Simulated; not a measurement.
**SiH3F: field gradients at two levels of theory**

Cell: a computed structure from the Materials Project (it need not be an observed phase).

Space group P2_1/c (No. 14); a = 4.8659, b = 7.9941, c = 8.6502 Å, β = 115.07°.

| site | Wyckoff | site symmetry | x | y | z |
| --- | --- | --- | --- | --- | --- |
| Si | 4e | 1 | 0.8953 | 0.7698 | 0.0909 |
| H5 | 4e | 1 | 0.2151 | 0.7816 | 0.2198 |
| H9 | 4e | 1 | 0.6875 | 0.8813 | 0.1284 |
| H13 | 4e | 1 | 0.7864 | 0.9061 | 0.5613 |
| F | 4e | 1 | 0.8906 | 0.8344 | 0.9093 |

One atom of each set is listed.

First run. The numbers come from a DFT calculation (PBE, plane waves and PAW, scalar-relativistic, 420 eV cutoff, Γ-centred 7×4×4 k-points, Fermi–Dirac smearing 0.05 eV).

```
site  V_zz (10²¹ V/m²)     η
  Si              8.23  0.05
  H5              1.38  0.04
  H9              1.38  0.03
 H13              1.36  0.04
   F             12.19  0.03
```

Second run. The same atoms and settings, except that the functional is r2SCAN and the cutoff is 500 eV.

Q: What does the second run give?

A: 

```
site   V_zz     η  change of V_zz
  Si   8.08  0.05           -0.15
  H5   1.36  0.04           -0.02
  H9   1.36  0.04           -0.02
 H13   1.34  0.03           -0.02
   F  12.20  0.03           +0.01
```

The largest change of V_zz is on Si, from 8.23 to 8.08. In per cent, |V_zz| changes by -2 on Si, -2 to -1 on H, 0 on F (all sites that start above 0.5).

For the second run: The largest force is 0.7 eV/Å, so the atoms aren't at the calculated equilibrium and relaxing them would move these values.

Of two timed runs behind this (inputs of 20 atoms), the shorter took 47 s of wall time and the longer 94 s, on one thread of Intel Xeon Platinum 8488C (Sapphire Rapids). Launch command: `dft run input.yaml --threads 1 --pin off --max-ram 2560MiB --backend cpu --events-out ev --progress --plain --runs-dir out`. The hosts were shared, so the times are rough. The program was a development build.
